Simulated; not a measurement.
# MgCdTe2: what symmetry allows forces and stress to be

```
CELL_PARAMETERS angstrom
4.52374 0.00000 0.00000
0.00000 4.52374 0.00000
0.00000 0.00000 6.55875
ATOMIC_POSITIONS crystal
Mg 0.50000 0.50000 0.50000
Cd 0.00000 0.00000 0.00000
Te 0.00000 0.50000 0.26852
Te 0.50000 0.00000 0.73148
```

All numbers below come from DFT PBEsol, scalar-relativistic, plane waves, PAW.

Plane waves to 420 eV, a k mesh through Γ of 6×6×4 on the computed 4-atom cell and Gaussian smearing (0.02 eV); no spin polarisation.

This distorted cell has space group P-4m2, with 8 operations.

Q: Without a calculation: in which directions can each atom feel a force?

A: A force must be left unchanged by every operation that keeps its atom in place, so it lies in the space that those operations leave fixed. Atoms that the group maps onto each other feel forces of one size.
| atom | site symmetry | operations at the site | equivalent to atom | allowed force (Cartesian) |
| --- | --- | --- | --- | --- |
| Mg1 | -4m2 | 8 | 1 | none |
| Cd2 | -4m2 | 8 | 2 | none |
| Te3 | 2mm. | 4 | 3 | along (0.00, 0.00, 1.00) |
| Te4 | 2mm. | 4 | 3 | along (0.00, 0.00, 1.00) |

That leaves 1 independent force component of 12. A relaxation in this cell that keeps the symmetry moves the atoms in these directions alone.

Q: And the stress tensor?

A: It must be invariant under the point group, which leaves 2 independent components: yz, xz, xy vanish; xx = yy.

Q: Do the computed values obey this?

A: Yes. Forces (eV/Å):
```
Mg1  0.000  0.000  0.000
Cd2  0.000  0.000  0.000
Te3  0.000  0.000 -0.717
Te4  0.000  0.000  0.717
```

Stress (GPa, compression positive, xx yy zz yz xz xy): 0.52 0.52 -0.47 0.00 0.00 0.00. The program imposes the same operations on density, forces and stress, so this confirms the analysis and is no independent test of the calculation.

Run time: the PBEsol single point behind this (4 atoms in its input) took 22 s of wall time on one thread (processor not recorded). Command: `dft run input.yaml --threads 1 --pin off --max-ram 1331MiB --backend cpu --events-out ev --progress --plain --runs-dir out`. The program was a development build.
